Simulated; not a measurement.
Input of a run:

File input.yaml:

```yaml
crystal:
  lattice:
    - [0.0, 3.169, 3.169]
    - [3.169, 0.0, 3.169]
    - [3.169, 3.169, 0.0]
  atoms:
    - { symbol: Ir, position: [0.0, 0.0, 0.0] }
    - { symbol: Sn, position: [0.75, 0.75, 0.75] }
    - { symbol: Sn, position: [0.25, 0.25, 0.25] }
hamiltonian:
  xc: r2scan
  pseudopotentials: { kind: paw_fr }
magnetization:
  noncollinear: true
  spin_orbit: true
kpoints:
  mp_grid: { grid: [7, 7, 7] }
  band_path:
    path:
      - [[0.0, 0.0, 0.0], [0.5, 0.0, 0.5], [0.5, 0.25, 0.75], [0.375, 0.375, 0.75], [0.0, 0.0, 0.0], [0.5, 0.5, 0.5], [0.625, 0.25, 0.625], [0.5, 0.25, 0.75], [0.5, 0.5, 0.5], [0.375, 0.375, 0.75]]
      - [[0.625, 0.25, 0.625], [0.5, 0.0, 0.5]]
    npoints: 14
scf:
  occupations: { method: fermi_dirac, width: 0.05 }
  n_extra_bands: 7
output:
  forces: true
  stress: true
  eigenvalues: true
  fatbands: false
  write_density: true
  write_potential: true
  elf: true
  volumetric_format: npy
```

Potentials or basis: built-in PAW.

Command:

```console
$ dft run input.yaml --threads 2 --pin off --max-ram 5632MiB --backend cpu --events-out ev --progress --plain --runs-dir out
```

Question: Predict the pressure.

Answer: 1.4 GPa.

Question: What does it give for the band gap on the k mesh?

Answer: None (metal or under the smearing width).

Levels at the corners of the path, in eV from the Fermi level:
| point | band 42 | band 43 | band 44 | band 45 | band 46 | band 47 | band 48 | band 49 | band 50 | band 51 |
| --- | --- | --- | --- | --- | --- | --- | --- | --- | --- | --- |
| Γ | -1.93 | 2.66 | 2.66 | 4.14 | 4.14 | 4.14 | 4.14 | 4.22 | 4.22 | 4.22 |
| X | -2.68 | -2.14 | -2.14 | -1.99 | -1.99 | 1.55 | 1.55 | 3.61 | 3.61 | 8.37 |
| W | -2.35 | -2.01 | -2.01 | -0.86 | -0.86 | 3.59 | 3.59 | 3.73 | 3.73 | 5.80 |
| K | -2.40 | -1.52 | -1.52 | -1.27 | -1.27 | 2.13 | 2.13 | 4.97 | 4.97 | 5.95 |
| Γ | -1.93 | 2.66 | 2.66 | 4.14 | 4.14 | 4.14 | 4.14 | 4.22 | 4.22 | 4.22 |
| L | -2.01 | -0.51 | -0.51 | 0.23 | 0.23 | 1.60 | 1.60 | 2.93 | 2.93 | 4.27 |
| U | -2.40 | -1.52 | -1.52 | -1.27 | -1.27 | 2.13 | 2.13 | 4.97 | 4.97 | 5.95 |
| W | -2.35 | -2.01 | -2.01 | -0.86 | -0.86 | 3.59 | 3.59 | 3.73 | 3.73 | 5.80 |
| L | -2.01 | -0.51 | -0.51 | 0.23 | 0.23 | 1.60 | 1.60 | 2.93 | 2.93 | 4.27 |
| K | -2.40 | -1.52 | -1.52 | -1.27 | -1.27 | 2.13 | 2.13 | 4.97 | 4.97 | 5.95 |
| U | -2.40 | -1.52 | -1.52 | -1.27 | -1.27 | 2.13 | 2.13 | 4.97 | 4.97 | 5.95 |
| X | -2.68 | -2.14 | -2.14 | -1.99 | -1.99 | 1.55 | 1.55 | 3.61 | 3.61 | 8.37 |

Caveat: the PAW data sets come from PBE, with cores solved anew for the run's functional, which leaves a small shift of forces and pressure.

Time and hardware: a run of the r2SCAN band structure with spin-orbit coupling behind this (3 atoms in its input) needed 80 s on 2 threads of Arm Neoverse V2, with a peak memory of 1 GiB. The host was shared, and the program was a development build.
